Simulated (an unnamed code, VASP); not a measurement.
# One calculation of AlN, two programs

```
CELL_PARAMETERS angstrom
0.00000 2.01298 2.01298
2.01298 0.00000 2.01298
2.01298 2.01298 0.00000
ATOMIC_POSITIONS crystal
Al 0.00000 0.00000 0.00000
N 0.50000 0.50000 0.50000
```

Measurements of this composition are mostly on another form, of space group No. 186.

Alike in both runs: functional r2SCAN; dispersion D4; k mesh 8 × 8 × 8; no spin polarisation.

The unnamed code relaxed the structure, and its values are those at the end. VASP's run is a single point on that final structure, the one shown.

```csv
,VASP,unnamed code
version,VASP 6.6.1,unnamed code
potentials or method,"VASP PAW PBE potentials, release 64 (Al, N)","plane waves, PAW"
plane-wave cutoff (eV),520,500
occupations,"gaussian, width 0.01 eV",fixed
valence electrons in the cell,8,8
```

```csv
,VASP,unnamed code,unnamed code less VASP
pressure (GPa),-0.9,0.0,+0.88
dispersion energy (meV/atom),-139.4,-139.5,-0.07
```

Caveats: the PAW data sets were made with another functional, which shifts forces and pressure a little (VASP). r2SCAN opens gaps a little over a GGA but as a rule still falls short of measured ones. A k mesh can miss the band edges.
